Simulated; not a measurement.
## How far is PAW off for Sb?

```yaml
crystal:
  lattice:
    - [2.19506, 1.26732, 3.86153]
    - [-2.19506, 1.26732, 3.86153]
    - [0.00000, -2.53464, 3.86153]
  atoms:
    - { symbol: Sb, position: [0.26826, 0.26826, 0.26826] }
    - { symbol: Sb, position: [0.73174, 0.73174, 0.73174] }
```

Atom numbers follow the list: Sb1, Sb2.

Structure from Materials Project entry mp-104 (possibly hypothetical), not relaxed further. The listed cell was then made from it by scaling, straining or moving an atom.

No spin–orbit coupling, which matters for the heavy atoms here.

Methods: DFT, r2SCAN, PAW with the program's default frozen-core files, scalar-relativistic; DFT, r2SCAN, all-electron LAPW, scalar-relativistic.

For PAW: a Γ-centred 11×11×11 k mesh, Fermi–Dirac smearing of 0.05 eV, cutoff 500 eV, no spin polarisation; the PAW files were made with PBE, and the program remakes their frozen cores for this functional. LAPW targets a basis error of 0.5 meV/atom. The runs share mesh, smearing and spin set-up. Plane-wave (PAW) pressures include the program's estimate of the Pulay term.

Stress and pressure are positive in compression.

The change that made this cell: volume scaled by 1.025.

PAW results:

| quantity | PAW |
| --- | --- |
| pressure (GPa) | -1.27 |
| stress xx (GPa) | -1.50 |
| stress zz (GPa) | -0.80 |
| force on Sb1, z (eV/Å) | 0.123 |

(1) What does all-electron LAPW give for the same quantities?

Answers

(1) 
```tsv
quantity	LAPW
pressure (GPa)	-1.26
stress xx (GPa)	-1.50
stress zz (GPa)	-0.79
force on Sb1, z (eV/Å)	0.127
```

Of two timed runs behind this (inputs of 2 atoms), the shorter needed 12 s of wall time and the longer 30 s, on one thread (processor not recorded). The program was a development build.
